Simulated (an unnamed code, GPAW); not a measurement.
Given: the input of a run of the unnamed code on TePt. Atoms were shifted at random by some hundredths of an Å from the given cell, which wasn't relaxed again for these runs.

File input.yaml:

```yaml
crystal:
  lattice:
    - [1.9815661262, 1.1440577364, 6.6610334788]
    - [-1.9815661262, 1.1440577364, 6.6610334788]
    - [0.0, -2.2881154728, 6.6610334788]
  atoms:
    - { symbol: Pt, position: [0.126341, 0.136985, 0.121941] }
    - { symbol: Pt, position: [0.859459, 0.8866, 0.868381] }
    - { symbol: Te, position: [0.405615, 0.398825, 0.40234] }
    - { symbol: Te, position: [0.594208, 0.595958, 0.599993] }
kpoints:
  mp_grid: { grid: [8, 8, 8] }
scf:
  occupations: { method: fermi_dirac, width: 0.05 }
hamiltonian:
  xc: pbesol
  pseudopotentials: { kind: all_electron, lapw: { basis_error: 0.001 } }
output:
  forces: true
  stress: true
  eigenvalues: true
  populations: true
```

Potentials or basis: all-electron LAPW, scalar-relativistic.

The run is started by

```sh
$ dft run input.yaml --threads 2 --pin off --max-ram 8192MiB --backend cpu --events-out ev --progress --plain --runs-dir out
```

Q: Set up the same calculation for GPAW 26.7.0 (ASE script). Potentials or basis there: PAW data sets generated for this functional, cutoff 600 eV.

A: As run (cutoffs and basis follow the program's own potentials, and thresholds, step limits or extra output files can differ):

The input run.py:

```python
from ase import Atoms
from ase.dft.bandgap import bandgap
from ase.io import write
from ase.units import GPa
from ase.parallel import parprint
from gpaw import GPAW, PW, setup_paths

setup_paths.insert(0, '.')

atoms = Atoms(['Pt', 'Pt', 'Te', 'Te'],
              cell=[[1.9815661262, 1.1440577364, 6.6610334788],
                    [-1.9815661262, 1.1440577364, 6.6610334788],
                    [0.0, -2.2881154728, 6.6610334788]],
              scaled_positions=[[0.126341, 0.136985, 0.121941],
                                [0.859459, 0.8866, 0.868381],
                                [0.405615, 0.398825, 0.40234],
                                [0.594208, 0.595958, 0.599993]],
              pbc=True)

calc = GPAW(mode=PW(600),
            xc='PBEsol',
            kpts={'size': (8, 8, 8), 'gamma': True},
            occupations={'name': 'fermi-dirac', 'width': 0.05},
            nbands=39,
            convergence={'density': 1e-05, 'energy': 1e-05},
            maxiter=150,
            txt='gpaw.txt')
atoms.calc = calc
energy = atoms.get_potential_energy()
forces = atoms.get_forces()
stress = atoms.get_stress()
calc.write('gs.gpw')
write('result.traj', atoms)
parprint(f'Energy: {energy:.6f} eV')
parprint('Forces (eV/A):')
parprint(forces.round(4))
parprint('Stress (GPa):', (stress / GPa).round(3))
parprint('Fermi level:', round(calc.get_fermi_level(), 4), 'eV')
parprint(f'Gap: {bandgap(calc)[0]:.4f} eV, direct: {bandgap(calc, direct=True)[0]:.4f} eV')
```

Potentials or basis: PAW data sets generated in the run's folder for this functional, pw.

Launch:

```sh
$ gpaw-setup -f PBEsol Pt Te
$ OMP_NUM_THREADS=1 mpirun -n 4 gpaw python run.py
```

Both were run:

|  | unnamed code | GPAW |
| --- | --- | --- |
| Pressure | 0.6 GPa | -0.3 GPa |
| Largest force | 0.938 eV/Å | 0.879 eV/Å |

Where the unnamed code's input types no cutoff or centring, it takes its own default and a Γ-centred mesh.

Pressure is positive in compression.

Wall times with 4 atoms in the input: PBEsol single point in the unnamed code, 11 min on 2 threads, on Arm Neoverse V2. Time covers all that its run computed. The hosts were shared, and the unnamed code was a development build.
